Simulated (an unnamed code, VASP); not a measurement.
LaH3 in VASP and in the unnamed code

File INCAR:

```
SYSTEM = LaH3
ALGO = Normal
EDIFF = 1E-7
ENCUT = 520
GGA = PE
ISIF = 2
ISMEAR = -1
LASPH = .True.
LCHARG = .False.
LREAL = .False.
LWAVE = .False.
NBANDS = 15
NELM = 60
PREC = Accurate
SIGMA = 0.05
```

KPOINTS

```
k-points
0
Gamma
  8 8 8
  0 0 0
```

POSCAR

```
LaH3
1.0
    0.0000000000      2.7677776821      2.7677776821
    2.7677776821      0.0000000000      2.7677776821
    2.7677776821      2.7677776821      0.0000000000
La H
1 3
Direct
    0.0000000000      0.0000000000      0.0000000000
    0.2500000000      0.2500000000      0.2500000000
    0.7500000000      0.7500000000      0.7500000000
    0.5000000000      0.5000000000      0.5000000000
```

input.yaml

```yaml
crystal:
  lattice:
    - [0.0, 2.7677776821, 2.7677776821]
    - [2.7677776821, 0.0, 2.7677776821]
    - [2.7677776821, 2.7677776821, 0.0]
  atoms:
    - { symbol: La, position: [0.0, 0.0, 0.0] }
    - { symbol: H, position: [0.25, 0.25, 0.25] }
    - { symbol: H, position: [0.75, 0.75, 0.75] }
    - { symbol: H, position: [0.5, 0.5, 0.5] }
hamiltonian:
  xc: pbe
  pseudopotentials: { kind: paw }
kpoints:
  mp_grid: { grid: [8, 8, 8] }
scf:
  occupations: { method: fermi_dirac, width: 0.05 }
output:
  forces: true
  stress: true
  eigenvalues: true
```

Change from the starting cell: volume scaled by 0.98.

Alike in both runs: task single point; functional PBE; k mesh 8 × 8 × 8; occupations fermi-dirac, width 0.05 eV; no spin polarisation.

```csv
,VASP,unnamed code
version,VASP 6.6.1,unnamed code
potentials or method,"VASP PAW PBE potentials, release 64 (La, H)",unnamed-code PAW
plane-wave cutoff (eV),520,420
valence electrons in the cell,14,14
```

VASP gave:

```
gap on the k mesh at the Fermi level (eV) : none
pressure (GPa)                            : 1.2
```

Task: Estimate the unnamed code's values.

Result: gap on the k mesh at the Fermi level (eV): none; pressure (GPa): 1.5.

A gap of «none» marks a metal or a gap that the smearing closes.

Spin-orbit coupling is left out, which matters for the levels of La.

Time and hardware:

- unnamed code: 0.89 s of wall time on 2 threads of an Arm Neoverse V1, started by `dft run input.yaml --threads 2 --pin off --max-ram 5120MiB --backend cpu --events-out ev --progress --plain --runs-dir out`.

Each run was timed once on a host shared with other jobs, which can slow it. A run may also have computed things that aren't shown. The unnamed code was a development build.
